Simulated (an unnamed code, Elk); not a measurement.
**Core levels against volume in AgCl**

```yaml
crystal:
  lattice:
    - [3.43397, 0.00000, 0.00000]
    - [0.00000, 3.43397, 0.00000]
    - [0.00000, 0.00000, 3.43397]
  atoms:
    - { symbol: Ag, position: [0.00000, 0.00000, 0.00000] }
    - { symbol: Cl, position: [0.50000, 0.50000, 0.50000] }
```

Atom numbers follow the list: Ag1, Cl2.

Conventional cell: a = 3.434 Å, b = 3.434 Å, c = 3.434 Å, α = 90.00°, β = 90.00°, γ = 90.00°. Around Ag (atom 1) lie 8 Cl at 2.97 Å. Around Cl (atom 2) lie 8 Ag at 2.97 Å.

Structure from Materials Project entry mp-726265 (possibly hypothetical), not relaxed further.

Level of theory: DFT, PBE, all-electron APW+lo, Dirac cores, scalar-relativistic bands in Elk 11.2.3 with local patches.

Sampling and basis: a Γ-centred 7×7×7 k mesh, Fermi–Dirac smearing of 0.0272 eV, R·Kmax = 8 on the mean sphere radius, lmax = 10, no spin polarisation; local orbitals for empty d or f shells were added to the species files; the unnamed code's LAPW agrees with Elk's plain run of this crystal within 0.15 eV in the gap (where the two part, Elk's levels and gaps are left out).

The cell is scaled evenly. Fractional coordinates are held (clamped ions).

Sphere radii are held at Ag 2.60, Cl 2.20 bohr; cores are solved by the Dirac equation on point nuclei.

Only quantities that a quadratic follows smoothly over the whole series are listed; rougher ones are left out.

```tsv
ln(V/Vcell)	Ag 3d5/2 below the valence top (eV)	Cl 2p3/2 below the valence top (eV)
-0.0619	350.454	183.744
-0.0202	350.349	183.621
-0.0101	350.325	183.592
0.0000	350.302	183.563
0.0100	350.280	183.534
0.0198	350.259	183.506
0.0392	350.219	183.451
0.0583	350.182	183.398
```

Task: Fit the series: how does the valence top move against each core level?

Result: Least-squares fits y = p0 + p1 x + p2 x² to the rows give Ag 3d5/2 below the valence top (eV): p1 = -2.25, p2 = 3.3; Cl 2p3/2 below the valence top (eV): p1 = -2.88, p2 = 0.84. Were the core levels fixed on an absolute scale, p1 would be the deformation potential of the valence top; they shift too, and differently on each atom.

Task: One run, at ln(V/Vcell) = -0.0408, is withheld. Predict its row.

Result: The fits give 350.399, 183.681; the run gave 350.399, 183.682.

Wall-clock times with 2 atoms in the input: unnamed code, 10 s on one thread of Intel Xeon Platinum 8375C (Ice Lake). The hosts were shared, so the times are rough. The unnamed code was a development build.
